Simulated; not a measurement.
The geometry is COD entry 9008835, unchecked; take it as a test cell. The listed cell was then made from it by scaling, straining or moving an atom.

BP: DFT, LDA, all-electron LAPW, scalar-relativistic. What sets it apart from a plain run of this crystal: equal xy, yz and zx engineering shear strains of +2 %.

Command: `dft run input.yaml --threads 1 --pin off --max-ram 3072MiB --backend cpu --events-out ev --progress --plain --runs-dir out` The run took 14 s on 1 thread of Intel(R) Xeon(R) 6975P-C (Granite Rapids) (shared host), peak memory 0.41 GiB.

```yaml
crystal:
  lattice:
    - [0.04538, 2.29169, 2.29169]
    - [2.29169, 0.04538, 2.29169]
    - [2.29169, 2.29169, 0.04538]
  atoms:
    - { symbol: B, position: [0.0, 0.0, 0.0] }
    - { symbol: P, position: [0.75, 0.75, 0.75] }
kpoints:
  mp_grid: { grid: [12, 12, 12] }
  band_path:
    path:
      - [0.0, 0.0, 0.0]
      - [-0.5, -0.5, -0.5]
      - [-0.5, -0.2451701269, -0.7548298731]
      - [-0.2451701269, 0.2451701269, -0.5]
      - [0.0, 0.0, -0.5]
      - [0.0, 0.0, 0.0]
      - [0.0, 0.3725850634, -0.3725850634]
      - [-0.3725850634, 0.0, -0.6274149366]
      - [-0.5, 0.0, -0.5]
    npoints: 5
scf:
  occupations: { method: fermi_dirac, width: 0.08 }
hamiltonian:
  xc: lda
  pseudopotentials: { kind: all_electron, lapw: { basis_error: 0.0005 } }
output:
  forces: true
  stress: true
  eigenvalues: true
```

Output (standing set-up lines are left out):

```
LAPW: plane waves up to 9.116 Å⁻¹, error target 5.0e-4 eV per atom; small_component_spin mean_spin; B in spheres of 0.901 Å, 5 of its electrons in bands, Dirac shells []; P in spheres of 1.051 Å, 13 of its electrons in bands, Dirac shells []
Crystal: 2 atoms, lattice volume = 23.356 Å³
Basis set: ecut = 316.6241584817408 eV, 295 PW (Γ), exchange–correlation at level 2
Symmetry: 6 space group operations
Space group: R3m (ITA 160), of the structure as read, at distance tolerance 2.9e-5 Å
k-points: 189 of 1728 (time reversal used)
iter 1 solved again at ethr=1.15e-2 eV; its pass at ethr=1.00e-1 eV (dr2=2.07e0 eV) is discarded
SCF iter   1: F=—  HF=-9951.092905 eV  |F-HF|=—  |Δ(HF+E_count)|=         —  Δρ=8.86e-2  dr2=2.08e0  ethr=1.15e-2  ⟨swp⟩=2.0  Hψ=18293  notcnv=0
preconditioner: auto → none  [insulator: Δε(μ)=1.960 eV  Ē_g=12.871 eV  σ=0.080 eV  W_gap=1.00  n_scr=8 (ndim 8)  ℏωp=21.7 eV  f_vac=0.000  D(μ)=0.00/eV (n_scr^D=0)  ε∞_Penn≈3.9]
iter 2 solved again at ethr=8.77e-4 eV; its pass at ethr=1.15e-2 eV (dr2=1.58e-1 eV) is discarded
SCF iter   2: F=—  HF=-9950.353434 eV  |F-HF|=—  |Δ(HF+E_count)|=   7.39e-1  Δρ=2.79e-2  dr2=1.58e-1  ethr=8.77e-4  ⟨swp⟩=2.0  Hψ=12791  notcnv=0
SCF iter   3: F=—  HF=-9950.300733 eV  |F-HF|=—  |Δ(HF+E_count)|=         —  Δρ=1.07e-2  dr2=1.92e-2  ethr=8.77e-4  ⟨swp⟩=2.0  Hψ=6766  notcnv=0
the basis was enlarged: its passes take 87.0 KiB over the memory plan, 1 of 1 planned eigensolver slots
SCF iter   4: F=—  HF=-9950.294941 eV  |F-HF|=—  |Δ(HF+E_count)|=   5.79e-3  Δρ=1.48e-3  dr2=1.97e-4  ethr=1.07e-4  ⟨swp⟩=2.5  Hψ=6469  notcnv=0
SCF iter   5: F=—  HF=-9950.294900 eV  |F-HF|=—  |Δ(HF+E_count)|=   4.06e-5  Δρ=1.44e-4  dr2=2.58e-6  ethr=1.09e-6  ⟨swp⟩=2.0  Hψ=6024  notcnv=0
SCF iter   6: F=-9950.294900 eV  HF=-9950.294900 eV  |F-HF|=1.32e-9  |Δ(HF+E_count)|=   1.92e-9  Δρ=9.27e-6  dr2=9.37e-9  ethr=1.43e-8  ⟨swp⟩=2.4  Hψ=6145  notcnv=0
SCF 1 converged in 6 iterations: F = -9950.294900 eV  dr2 = 9.37e-9
NSCF: frozen V_eff on 41 k-points
SCF converged after 6 iterations
Free energy (F): -9950.294900 eV
Harris-Foulkes:  -9950.294900 eV  (|F-HF|=1.32e-9)
Internal energy: -9950.294891 eV  (E = F + TS)
E sigma→0 (E₀):  -9950.294895 eV
Entropy (-TS):   -0.000010 eV (-0.005 meV/atom)
Fermi energy:    10.556753 eV
--- Per-component energies (eV) ---
  E_band       = -1259.995413
  E_kinetic    = 9967.783866
  E_xc         = -706.257955
  E_electrostatic = -19211.820801  (all electrons and nuclei)
  E_smearing   = -0.000010  (= −TS)
  E_closure    = 0.000000  (closes the sum)
  E_atoms      = -9935.935232  (free atoms, spherical and without spin; not in F)
  Σ components = -9950.294900   (vs F -9950.294900, Δ=0.00e0)
  Basis errors (estimates in eV, not in F): energy 2.9e-4 per atom: plane waves 2.7e-4 (1.7e-4 summed), levels above the bands 2.6e-49, relativity 3.3e-9, radial functions 1.4e-5, core shells 6.0e-13; eigenvalues (radial functions only) 1.3e-6; not estimated: angular momenta, meshes, grids; target (lapw.basis_error) 5.0e-4; muffin-tin radii B 0.901 Å, P 1.051 Å
--- Forces (eV/Å), atoms counted from 1 ---
  atom   1  B     -0.11487027    -0.11487027    -0.11487027
  atom   2  P      0.11487121     0.11487121     0.11487121
  max |Σ_I F_I| component: 9.49e-7 eV/Å
--- Stress (GPa, compression-positive) ---
       -4.999701      -3.876621      -3.876621
       -3.876621      -4.999701      -3.876621
       -3.876621      -3.876621      -4.999701
  P = ⅓ Tr σ = -4.9997 GPa (-49.997 kbar)
--- Band table (eV; the first three rows and the last of 189) ---
  k-point 0: bands = ["-160.7833", "-157.3343", "-108.6812", "-108.6746", "-108.6746", "-5.4005", "9.9351", "10.0295", "10.0295", "12.9277", "13.5831", "13.5831", "17.4129"]
  k-point 1: bands = ["-160.7833", "-157.3343", "-108.6812", "-108.6746", "-108.6746", "-5.2733", "9.1024", "9.7194", "9.8068", "13.2388", "13.8487", "13.8852", "17.7886"]
  k-point 2: bands = ["-160.7833", "-157.3343", "-108.6812", "-108.6746", "-108.6746", "-4.8948", "7.2559", "9.2606", "9.3346", "13.7516", "14.1507", "14.5016", "18.6600"]
  k-point 188: bands = ["-160.7833", "-157.3343", "-108.6813", "-108.6746", "-108.6746", "-2.3240", "1.0082", "8.4463", "8.4463", "14.1716", "14.8103", "14.8103", "20.1144"]
```
